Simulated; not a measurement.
Free-standing chains of the atoms of VN, named by their start (strip: triangular double chain, ladder: square double chain); atoms and period are relaxed, and energies count from relaxed bulk VN (Fm-3m, 8.72 Å³/atom, gap on the mesh 0.00 eV).

The calculation used DFT PBE, scalar-relativistic, plane waves, PAW.

Settings: cutoff 420 eV, Γ-centred mesh 1×1×17 on the computed 4-atom cell, Gaussian smearing of 0.05 eV; collinear spin from starting moments 1.5 0.5 0.5 1.5 μB.

Start (ladder chain):

```
CELL_PARAMETERS angstrom
10.90000 0.00000 0.00000
0.00000 9.30000 0.00000
0.00000 0.00000 3.70493
ATOMIC_POSITIONS crystal
V 0.41078 0.50000 0.00000
N 0.41078 0.50000 0.50000
N 0.58922 0.50000 0.00000
V 0.58922 0.50000 0.50000
```

**Question.** Give the relaxed structure and its energy.

**Answer.** The free energy falls by 83 meV/atom.

| Quantity | Value |
| --- | --- |
| excess energy (eV per host atom) | 1.207 |
| period (Å) | 3.782 |
| gap on the mesh (eV) | 0 |
| size of the moment (μB per cell) | 3.40 |

Relaxed structure:
```xyz
4
Lattice="10.9000 0.0000 0.0000 0.0000 9.3000 0.0000 0.0000 0.0000 3.7819" Properties=species:S:1:pos:R:3 pbc="T T T"
V     4.5928    4.6500    0.0000
N     4.4263    4.6500    1.8910
N     6.4737    4.6500    0.0000
V     6.3072    4.6500    1.8910
```

Moments started parallel, and an antiferromagnetic order may lie lower.

Each run keeps its start's symmetry and one magnetic start, so lower states can exist.

Time: 45 s on 2 threads of Intel(R) Xeon(R) Platinum 8488C (Sapphire Rapids) (shared host), peak memory 0.73 GiB.